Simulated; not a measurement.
# GaAs: a line through a two-coordinate scan

One line of a two-coordinate grid on GaAs (F-43m, No. 216; 2 atoms in the cell): volume per atom is varied, at length along [111] over the lengths across it = 1.128.

Computed with an electronic-structure code (DFT LDA, scalar-relativistic, plane waves, PAW, unless a step's input says otherwise).

17 further runs of the same task are left out: 1 that didn't finish, 16 set aside as unsound or not needed.

**1. The starting structure**

It takes space group F-43m (No. 216, cubic). The conventional cell has a = 5.603 Å, b = 5.603 Å, c = 5.603 Å, α = 90.00°, β = 90.00°, γ = 90.00°. Ga (site symmetry -43m) is surrounded by 4 As at 2.43 Å. As (site symmetry -43m) has 4 Ga at 2.43 Å as nearest neighbours.

Structure file:

```xyz
2
Lattice="0.0000 2.8014 2.8014 2.8014 0.0000 2.8014 2.8014 2.8014 0.0000" Properties=species:S:1:pos:R:3 pbc="T T T"
Ga    0.0000    0.0000    0.0000
As    4.2021    4.2021    4.2021
```

This cell was relaxed beforehand with the same method: volume 21.98 Å³/atom, gap on the mesh 0.49 eV.

**2. What is varied**

The energy is mapped over volume and the cell's shape.

The axes are (1) volume per atom: 7 values from 18.47 to 25.50 Å³; (2) length along [111] over the lengths across it, relative to the cubic cell: 7 values from 0.886 to 1.128.

Nothing else is relaxed (fractional coordinates fixed). Energies count from the relaxed crystal. Points are written as (first, second).

**3. Point (18.47 Å³, 1.128)**

input.yaml reads:

```yaml
crystal:
  lattice:
    - [0.0, 2.5390431676, 2.5390431676]
    - [2.5390431676, 0.0, 2.5390431676]
    - [2.7560467236, 2.7560467236, -0.2170035561]
  atoms:
    - { symbol: Ga, position: [0.0, 0.0, 0.0] }
    - { symbol: As, position: [0.75, 0.75, 0.75] }
basis:
  ecutwfc: 420
kpoints:
  mp_grid: { grid: [12, 12, 12] }
hamiltonian:
  xc: lda
  pseudopotentials: { kind: paw, paw: { folder: soft_1 } }
scf:
  occupations: { method: gaussian, width: 0.05 }
output:
  forces: true
  stress: true
  eigenvalues: true
```

The run is started by

```
$ dft run input.yaml --threads 1 --pin off --max-ram 2048MiB --backend cpu --events-out ev --progress --plain --runs-dir out
```

What it wrote, shortened:

```text
Warning: <dir> the record states the generating functional pbe (its physics header spells it `PBE`), which answers neither for hamiltonian.xc's functional nor for the lda family's — results may be inconsistent (PPs are generated against a specific XC)
[...]
Warning: RAYON_NUM_THREADS=1 ignored (pool sized by the plan → 1); use --threads N
[...]
Pseudopotentials: kind: paw
Pseudopotential: Ga, paw, valence charge 13, recommended cutoff 420 eV (normal), <dir>
Pseudopotential: As, paw, valence charge 15, recommended cutoff 420 eV (normal), <dir>
Functional definition: SPW92
[...]
Crystal: 2 atoms, lattice volume = 36.934 Å³
Basis set: ecut = 420 eV, 725 PW (Γ)
Bands: 18, of which v1, the nominal top of the filled ones, is band 14 counted from 1 (13 counted from 0)
Symmetry: 6 space group operations
Space group: R3m (ITA 160), of the structure as read, at distance tolerance 3.3e-5 Å
k-points: 189 of 1728 (time reversal used)
[...]
SCF iter   1: F=—  HF=-8480.868708 eV  |F-HF|=—  |Δ(HF+E_count)|=         —  Δρ=4.92e-2  dr2=6.55e-1  ethr=3.10e-3  ⟨swp⟩=5.6  Hψ=16550  notcnv=0
[...]
SCF iter   8: F=-8480.659873 eV  HF=-8480.659873 eV  |F-HF|=2.02e-9  |Δ(HF+E_count)|=   3.16e-8  Δρ=3.23e-6  dr2=2.78e-9  ethr=3.10e-10  ⟨swp⟩=4.0  Hψ=12022  notcnv=0
[...]
SCF converged after 8 iterations
Free energy (F): -8480.659873 eV
[...]
E sigma→0 (E₀):  -8480.659873 eV
Entropy (-TS):   -0.000000 eV (-0.000 meV/atom)
Fermi energy:    11.021264 eV
[...]
--- Forces (eV/Å), atoms counted from 1 ---
  atom   1  Ga     0.94664086     0.94664086    -0.94664086
  atom   2  As    -0.94666525    -0.94666525     0.94666525
[...]
--- Stress (GPa, compression-positive) ---
       21.924421      -9.744965       9.744965
       -9.744965      21.924421       9.744965
        9.744965       9.744965      21.924421
  P = ⅓ Tr σ = 21.9244 GPa (219.244 kbar)
--- Band table (eV; the first three rows and the last of 189) ---
  k-point 0: bands = ["-25.0361", "-25.0361", "-25.0349", "-25.0124", "-25.0124", "-4.8649", "-4.8647", "-4.8647", "-4.7085", "-4.7085", "-3.8478", "9.9334", "10.8736", "10.8736", "11.4266", "14.3128", "15.0211", "15.0211"]
[...]
```

Run time: 23 s. Hardware: 1 thread of Arm Neoverse N1, shared host; peak memory 0.4 GiB.

On the map this point reads 324 meV/atom.

**4. Grid point (19.64 Å³, 1.128)**

input.yaml, as its differences from that of step 3:

```diff
@@ -2,5 +2,5 @@
   lattice:
-    - [0.0, 2.5390431676, 2.5390431676]
-    - [2.5390431676, 0.0, 2.5390431676]
-    - [2.7560467236, 2.7560467236, -0.2170035561]
+    - [0.0, 2.5917023908, 2.5917023908]
+    - [2.5917023908, 0.0, 2.5917023908]
+    - [2.8132065551, 2.8132065551, -0.2215041643]
   atoms:
```

The run is started by

```
$ dft run input.yaml --threads 1 --pin off --max-ram 2048MiB --backend cpu --events-out ev --progress --plain --runs-dir out
```

What it wrote, shortened:

```text
Warning: <dir> the record states the generating functional pbe (its physics header spells it `PBE`), which answers neither for hamiltonian.xc's functional nor for the lda family's — results may be inconsistent (PPs are generated against a specific XC)
[...]
Warning: RAYON_NUM_THREADS=1 ignored (pool sized by the plan → 1); use --threads N
[...]
[... 4 set-up lines as earlier in the session ...]
[...]
Crystal: 2 atoms, lattice volume = 39.280 Å³
Basis set: ecut = 420 eV, 761 PW (Γ)
Bands: 18, of which v1, the nominal top of the filled ones, is band 14 counted from 1 (13 counted from 0)
[... 1 set-up line as earlier in the session ...]
Space group: R3m (ITA 160), of the structure as read, at distance tolerance 3.4e-5 Å
k-points: 189 of 1728 (time reversal used)
[...]
SCF iter   1: F=—  HF=-8481.109057 eV  |F-HF|=—  |Δ(HF+E_count)|=         —  Δρ=4.68e-2  dr2=6.12e-1  ethr=3.10e-3  ⟨swp⟩=5.8  Hψ=16953  notcnv=0
[...]
SCF iter   8: F=-8480.913355 eV  HF=-8480.913355 eV  |F-HF|=1.19e-9  |Δ(HF+E_count)|=   8.66e-9  Δρ=2.54e-6  dr2=1.87e-9  ethr=2.35e-10  ⟨swp⟩=4.3  Hψ=12981  notcnv=0
[...]
SCF converged after 8 iterations
Free energy (F): -8480.913355 eV
[...]
E sigma→0 (E₀):  -8480.913355 eV
Fermi energy:    10.058300 eV
[...]
--- Forces (eV/Å), atoms counted from 1 ---
  atom   1  Ga     0.71004132     0.71004132    -0.71004132
  atom   2  As    -0.71005993    -0.71005993     0.71005993
[...]
--- Stress (GPa, compression-positive) ---
       13.136232      -8.018679       8.018679
       -8.018679      13.136232       8.018679
        8.018679       8.018679      13.136232
  P = ⅓ Tr σ = 13.1362 GPa (131.362 kbar)
--- Band table (eV; the first three rows and the last of 189) ---
  k-point 0: bands = ["-25.8891", "-25.8881", "-25.8881", "-25.8679", "-25.8679", "-5.6465", "-5.6465", "-5.6423", "-5.5162", "-5.5162", "-4.2947", "8.9911", "9.8572", "9.8572", "10.2552", "13.1141", "14.0022", "14.0022"]
[...]
```

Run time: 28 s. Hardware: 1 thread of Arm Neoverse N1, shared host; peak memory 0.41 GiB.

Energy on the map's scale: 197 meV/atom.

**5. The run at (20.81 Å³, 1.128)**

input.yaml, as its differences from that of step 4:

```diff
@@ -2,5 +2,5 @@
   lattice:
-    - [0.0, 2.5917023908, 2.5917023908]
-    - [2.5917023908, 0.0, 2.5917023908]
-    - [2.8132065551, 2.8132065551, -0.2215041643]
+    - [0.0, 2.6422621723, 2.6422621723]
+    - [2.6422621723, 0.0, 2.6422621723]
+    - [2.8680875127, 2.8680875127, -0.2258253403]
   atoms:
```

The run is started by

```
$ dft run input.yaml --threads 1 --pin off --max-ram 2048MiB --backend cpu --events-out ev --progress --plain --runs-dir out
```

What it wrote, shortened:

```text
[...]
SCF converged after 8 iterations
Free energy (F): -8481.055471 eV
[...]
E sigma→0 (E₀):  -8481.055470 eV
Entropy (-TS):   -0.000000 eV (-0.000 meV/atom)
Fermi energy:    9.073570 eV
[...]
--- Forces (eV/Å), atoms counted from 1 ---
  atom   1  Ga     0.51740497     0.51740497    -0.51740497
  atom   2  As    -0.51741912    -0.51741912     0.51741912
[...]
--- Stress (GPa, compression-positive) ---
        6.611742      -6.627075       6.627075
       -6.627075       6.611742       6.627075
        6.627075       6.627075       6.611742
  P = ⅓ Tr σ = 6.6117 GPa (66.117 kbar)
--- Band table (eV; the first three rows and the last of 189) ---
  k-point 0: bands = ["-26.6573", "-26.6549", "-26.6549", "-26.6372", "-26.6372", "-6.3560", "-6.3560", "-6.3521", "-6.2470", "-6.2470", "-4.6899", "8.1389", "8.9613", "8.9613", "9.1785", "12.0933", "13.0939", "13.0939"]
[...]
```

Wall time 27 s (1 thread of Arm Neoverse N1, shared host); peak memory 0.42 GiB.

Energy on the map's scale: 126 meV/atom.

**6. Changed: ecutwfc 800 eV, mp_grid.grid [10, 10, 10], eigensolver.kind davidson**

input.yaml, as its differences from that of step 5:

```diff
@@ -9,5 +9,5 @@
 basis:
-  ecutwfc: 420
+  ecutwfc: "800 eV"
 kpoints:
-  mp_grid: { grid: [12, 12, 12] }
+  mp_grid: { grid: [10, 10, 10] }
 hamiltonian:
@@ -17,5 +17,6 @@
   occupations: { method: gaussian, width: 0.05 }
+  eigensolver: { kind: davidson }
 output:
   forces: true
+  eigenvalues: true
   stress: true
-  eigenvalues: true
```

The run is started by

```
$ dft run input.yaml --threads 1 --pin off --max-ram 2048MiB --backend cpu --events-out ev --progress --plain --runs-dir out
```

What it wrote, shortened:

```text
Warning: <dir> the record states the generating functional pbe (its physics header spells it `PBE`), which answers neither for hamiltonian.xc's functional nor for the lda family's — results may be inconsistent (PPs are generated against a specific XC)
[...]
Warning: RAYON_NUM_THREADS=1 ignored (pool sized by the plan → 1); use --threads N
[...]
[... 4 set-up lines as earlier in the session ...]
[...]
Crystal: 2 atoms, lattice volume = 41.624 Å³
Basis set: ecut = 800 eV, 2157 PW (Γ)
Bands: 18, of which v1, the nominal top of the filled ones, is band 14 counted from 1 (13 counted from 0)
[... 1 set-up line as earlier in the session ...]
Space group: R3m (ITA 160), of the structure as read, at distance tolerance 3.5e-5 Å
k-points: 116 of 1000 (time reversal used)
[...]
SCF iter   1: F=—  HF=-8481.199804 eV  |F-HF|=—  |Δ(HF+E_count)|=         —  Δρ=4.37e-2  dr2=5.40e-1  ethr=1.00e-1  ⟨swp⟩=5.7  Hψ=5897  notcnv=0
[...]
SCF iter   8: F=-8481.056598 eV  HF=-8481.056598 eV  |F-HF|=7.05e-9  |Δ(HF+E_count)|=   2.26e-8  Δρ=6.70e-6  dr2=9.13e-9  ethr=2.99e-10  ⟨swp⟩=4.0  Hψ=5228  notcnv=0
[...]
SCF converged after 8 iterations
Free energy (F): -8481.056598 eV
[...]
E sigma→0 (E₀):  -8481.056598 eV
Entropy (-TS):   -0.000001 eV (-0.000 meV/atom)
Fermi energy:    9.073611 eV
[...]
--- Forces (eV/Å), atoms counted from 1 ---
  atom   1  Ga     0.51598468     0.51598468    -0.51598468
  atom   2  As    -0.51600720    -0.51600720     0.51600720
[...]
--- Stress (GPa, compression-positive) ---
        6.604842      -6.625953       6.625953
       -6.625953       6.604842       6.625953
        6.625953       6.625953       6.604842
  P = ⅓ Tr σ = 6.6048 GPa (66.048 kbar)
--- Band table (eV; the first three rows and the last of 116) ---
  k-point 0: bands = ["-26.6588", "-26.6563", "-26.6563", "-26.6385", "-26.6385", "-6.3576", "-6.3576", "-6.3538", "-6.2487", "-6.2487", "-4.6896", "8.1389", "8.9617", "8.9617", "9.1782", "12.0930", "13.0935"]
[...]
```

Run time: 62 s. Hardware: 1 thread of Arm Neoverse N1, shared host; peak memory 0.42 GiB.

| run | ending | energy change | pressure (GPa) | gap (eV) | force (eV/Å) | cycles | time |
| --- | --- | --- | --- | --- | --- | --- | --- |
| step 5 | converged | 0 | 6.6 | 0.22 | 0.90 | 8 | 27 s |
| variant | converged | -0.6 meV/atom | 6.6 | 0.22 | 0.89 | 8 | 62 s |

Changing the cutoff, k-point mesh and solver moves the energy by -0.6 meV/atom. More than one kind of setting changed, and this run alone doesn't tell their shares apart. Cost: 62 s against 27 s.

**7. The run at (21.98 Å³, 1.128)**

input.yaml, as its differences from that of step 5:

```diff
@@ -2,5 +2,5 @@
   lattice:
-    - [0.0, 2.6422621723, 2.6422621723]
-    - [2.6422621723, 0.0, 2.6422621723]
-    - [2.8680875127, 2.8680875127, -0.2258253403]
+    - [0.0, 2.6909888689, 2.6909888689]
+    - [2.6909888689, 0.0, 2.6909888689]
+    - [2.9209787175, 2.9209787175, -0.2299898487]
   atoms:
```

The run is started by

```
$ dft run input.yaml --threads 1 --pin off --max-ram 2048MiB --backend cpu --events-out ev --progress --plain --runs-dir out
```

What it wrote, shortened:

```text
[...]
SCF converged after 8 iterations
Free energy (F): -8481.114929 eV
[...]
E sigma→0 (E₀):  -8481.114909 eV
Entropy (-TS):   -0.000038 eV (-0.019 meV/atom)
Fermi energy:    8.196534 eV
[...]
--- Forces (eV/Å), atoms counted from 1 ---
  atom   1  Ga     0.36060819     0.36060819    -0.36060819
  atom   2  As    -0.36062028    -0.36062028     0.36062028
[...]
--- Stress (GPa, compression-positive) ---
        1.751786      -5.489280       5.489280
       -5.489280       1.751786       5.489280
        5.489280       5.489280       1.751786
  P = ⅓ Tr σ = 1.7518 GPa (17.518 kbar)
--- Band table (eV; the first three rows and the last of 189) ---
  k-point 0: bands = ["-27.3533", "-27.3500", "-27.3500", "-27.3342", "-27.3342", "-7.0035", "-7.0035", "-7.0014", "-6.9119", "-6.9119", "-5.0448", "7.3452", "8.1646", "8.1646", "8.2079", "11.2125", "12.2776", "12.2776"]
[...]
```

It took 28 s on 1 thread of Arm Neoverse N1, shared host; peak memory 0.42 GiB.

On the map this point reads 96 meV/atom.

**8. Grid point (23.16 Å³, 1.128)**

input.yaml, as its differences from that of step 7:

```diff
@@ -2,5 +2,5 @@
   lattice:
-    - [0.0, 2.6909888689, 2.6909888689]
-    - [2.6909888689, 0.0, 2.6909888689]
-    - [2.9209787175, 2.9209787175, -0.2299898487]
+    - [0.0, 2.7379913185, 2.7379913185]
+    - [2.7379913185, 0.0, 2.7379913185]
+    - [2.9719983098, 2.9719983098, -0.2340069914]
   atoms:
```

The run is started by

```
$ dft run input.yaml --threads 1 --pin off --max-ram 2048MiB --backend cpu --events-out ev --progress --plain --runs-dir out
```

What it wrote, shortened:

```text
[...]
SCF converged after 8 iterations
Free energy (F): -8481.112803 eV
[...]
E sigma→0 (E₀):  -8481.112782 eV
Entropy (-TS):   -0.000043 eV (-0.021 meV/atom)
Fermi energy:    7.457065 eV
[...]
--- Forces (eV/Å), atoms counted from 1 ---
  atom   1  Ga     0.23279409     0.23279409    -0.23279409
  atom   2  As    -0.23280448    -0.23280448     0.23280448
[...]
--- Stress (GPa, compression-positive) ---
       -1.868396      -4.559477       4.559477
       -4.559477      -1.868396       4.559477
        4.559477       4.559477      -1.868396
  P = ⅓ Tr σ = -1.8684 GPa (-18.684 kbar)
--- Band table (eV; the first three rows and the last of 189) ---
  k-point 0: bands = ["-27.9860", "-27.9824", "-27.9824", "-27.9680", "-27.9680", "-7.5961", "-7.5958", "-7.5958", "-7.5185", "-7.5185", "-5.3661", "6.5793", "7.3615", "7.4524", "7.4524", "10.4440", "11.5404", "11.5404"]
[...]
```

It took 30 s on 1 thread of Arm Neoverse N1, shared host; peak memory 0.43 GiB.

Energy on the map's scale: 97 meV/atom.

**9. The run at (24.33 Å³, 1.128)**

input.yaml, as its differences from that of step 8:

```diff
@@ -2,5 +2,5 @@
   lattice:
-    - [0.0, 2.7379913185, 2.7379913185]
-    - [2.7379913185, 0.0, 2.7379913185]
-    - [2.9719983098, 2.9719983098, -0.2340069914]
+    - [0.0, 2.7834622639, 2.7834622639]
+    - [2.7834622639, 0.0, 2.7834622639]
+    - [3.0213555054, 3.0213555054, -0.2378932415]
   atoms:
```

The run is started by

```
$ dft run input.yaml --threads 1 --pin off --max-ram 2048MiB --backend cpu --events-out ev --progress --plain --runs-dir out
```

What it wrote, shortened:

```text
Warning: <dir> the record states the generating functional pbe (its physics header spells it `PBE`), which answers neither for hamiltonian.xc's functional nor for the lda family's — results may be inconsistent (PPs are generated against a specific XC)
[...]
Warning: RAYON_NUM_THREADS=1 ignored (pool sized by the plan → 1); use --threads N
[...]
[... 4 set-up lines as earlier in the session ...]
[...]
Crystal: 2 atoms, lattice volume = 48.660 Å³
Basis set: ecut = 420 eV, 961 PW (Γ)
Bands: 18, of which v1, the nominal top of the filled ones, is band 14 counted from 1 (13 counted from 0)
[... 1 set-up line as earlier in the session ...]
Space group: R3m (ITA 160), of the structure as read, at distance tolerance 3.7e-5 Å
k-points: 189 of 1728 (time reversal used)
[...]
SCF iter   1: F=—  HF=-8481.220931 eV  |F-HF|=—  |Δ(HF+E_count)|=         —  Δρ=3.91e-2  dr2=4.81e-1  ethr=3.10e-3  ⟨swp⟩=6.0  Hψ=16632  notcnv=0
[...]
SCF iter   8: F=-8481.064679 eV  HF=-8481.064679 eV  |F-HF|=6.46e-10  |Δ(HF+E_count)|=  5.93e-10  Δρ=1.49e-6  dr2=8.96e-10  ethr=1.88e-10  ⟨swp⟩=4.8  Hψ=14409  notcnv=0
[...]
SCF converged after 8 iterations
Free energy (F): -8481.064679 eV
[...]
E sigma→0 (E₀):  -8481.064657 eV
Entropy (-TS):   -0.000044 eV (-0.022 meV/atom)
Fermi energy:    6.817832 eV
[...]
--- Forces (eV/Å), atoms counted from 1 ---
  atom   1  Ga     0.12538529     0.12538529    -0.12538529
  atom   2  As    -0.12539349    -0.12539349     0.12539349
[...]
--- Stress (GPa, compression-positive) ---
       -4.570541      -3.799820       3.799820
       -3.799820      -4.570541       3.799820
        3.799820       3.799820      -4.570541
  P = ⅓ Tr σ = -4.5705 GPa (-45.705 kbar)
--- Band table (eV; the first three rows and the last of 189) ---
  k-point 0: bands = ["-28.5641", "-28.5602", "-28.5602", "-28.5470", "-28.5470", "-8.1432", "-8.1403", "-8.1403", "-8.0747", "-8.0747", "-5.6593", "5.8215", "6.6437", "6.8119", "6.8119", "9.7644", "10.8706", "10.8706"]
[...]
```

It took 32 s on 1 thread of Arm Neoverse N1, shared host; peak memory 0.44 GiB.

That is 121 meV/atom from the zero.

**10. The run at (25.50 Å³, 1.128)**

input.yaml, as its differences from that of step 9:

```diff
@@ -2,5 +2,5 @@
   lattice:
-    - [0.0, 2.7834622639, 2.7834622639]
-    - [2.7834622639, 0.0, 2.7834622639]
-    - [3.0213555054, 3.0213555054, -0.2378932415]
+    - [0.0, 2.827457259, 2.827457259]
+    - [2.827457259, 0.0, 2.827457259]
+    - [3.0691106061, 3.0691106061, -0.2416533471]
   atoms:
```

The run is started by

```
$ dft run input.yaml --threads 1 --pin off --max-ram 2048MiB --backend cpu --events-out ev --progress --plain --runs-dir out
```

What it wrote, shortened:

```text
Warning: <dir> the record states the generating functional pbe (its physics header spells it `PBE`), which answers neither for hamiltonian.xc's functional nor for the lda family's — results may be inconsistent (PPs are generated against a specific XC)
[...]
Warning: RAYON_NUM_THREADS=1 ignored (pool sized by the plan → 1); use --threads N
[...]
[... 4 set-up lines as earlier in the session ...]
[...]
Crystal: 2 atoms, lattice volume = 51.004 Å³
Basis set: ecut = 420 eV, 1003 PW (Γ)
Bands: 18, of which v1, the nominal top of the filled ones, is band 14 counted from 1 (13 counted from 0)
[... 2 set-up lines as earlier in the session ...]
k-points: 189 of 1728 (time reversal used)
[...]
SCF iter   1: F=—  HF=-8481.131425 eV  |F-HF|=—  |Δ(HF+E_count)|=         —  Δρ=3.73e-2  dr2=4.54e-1  ethr=3.10e-3  ⟨swp⟩=5.9  Hψ=16524  notcnv=0
[...]
SCF iter   8: F=-8480.982447 eV  HF=-8480.982447 eV  |F-HF|=2.04e-9  |Δ(HF+E_count)|=   2.20e-8  Δρ=1.56e-6  dr2=7.82e-10  ethr=2.03e-10  ⟨swp⟩=4.9  Hψ=14716  notcnv=0
[...]
SCF converged after 8 iterations
Free energy (F): -8480.982447 eV
[...]
E sigma→0 (E₀):  -8480.982423 eV
Entropy (-TS):   -0.000046 eV (-0.023 meV/atom)
Fermi energy:    6.240792 eV
[...]
--- Forces (eV/Å), atoms counted from 1 ---
  atom   1  Ga     0.03619955     0.03619955    -0.03619955
  atom   2  As    -0.03620610    -0.03620610     0.03620610
[...]
--- Stress (GPa, compression-positive) ---
       -6.569637      -3.171625       3.171625
       -3.171625      -6.569637       3.171625
        3.171625       3.171625      -6.569637
  P = ⅓ Tr σ = -6.5696 GPa (-65.696 kbar)
--- Band table (eV; the first three rows and the last of 189) ---
  k-point 0: bands = ["-29.0939", "-29.0899", "-29.0899", "-29.0776", "-29.0776", "-8.6469", "-8.6415", "-8.6415", "-8.5854", "-8.5854", "-5.9285", "5.0800", "6.0352", "6.2336", "6.2336", "9.1581", "10.2601", "10.2601"]
[...]
```

It took 33 s on 1 thread of Arm Neoverse N1, shared host; peak memory 0.45 GiB.

Energy on the map's scale: 162 meV/atom.

**11. The line in numbers**

| volume per atom (Å³) | step | energy (meV/atom) | slope (meV/atom per Å³) | pressure (GPa) | band gap on the k-mesh (eV) | largest force on an atom (eV/Å) |
| --- | --- | --- | --- | --- | --- | --- |
| 18.47 | 3 | 324 | −137 | 21.9 | 0.30 | 1.64 |
| 19.64 | 4 | 197 | −82 | 13.1 | 0.40 | 1.23 |
| 20.81 | 5 | 126 | −41 | 6.6 | 0.22 | 0.90 |
| 21.98 | 7 | 96 | −11 | 1.8 | 0.04 | 0.62 |
| 23.16 | 8 | 97 | 12 | −1.9 | 0.00 | 0.40 |
| 24.33 | 9 | 121 | 29 | −4.6 | 0.00 | 0.22 |
| 25.50 | 10 | 162 | 41 | −6.6 | 0.00 | 0.06 |

Energies count from the relaxed crystal. Slopes come from the forces (and the stress, where the cell changes), not from differences of energies.

| run | outcome |
| --- | --- |
| step 6, run with ecutwfc 800 eV, mp_grid.grid [10, 10, 10], eigensolver.kind davidson (against step 5) | -0.6 meV/atom |

The lowest point of the line is at 21.98 Å³, 96 meV/atom from the zero. A fit to energies and slopes at the lowest point and its two neighbours puts the minimum at 22.512 Å³, with a curvature of about 19 meV/atom per (Å³)². V·d²E/dV² there is about 70 GPa, a bulk modulus under this line's constraint. The highest point computed, at 18.47 Å³, lies 228 meV/atom above the lowest. The gap on the mesh reads zero on part of the line; semilocal functionals close small gaps early. This is one cut through a surface in two coordinates; the map's lowest point lies off it. With the other coordinates free, the energies away from the reference would be the same or lower. The gap on the mesh closes on part of the grid.
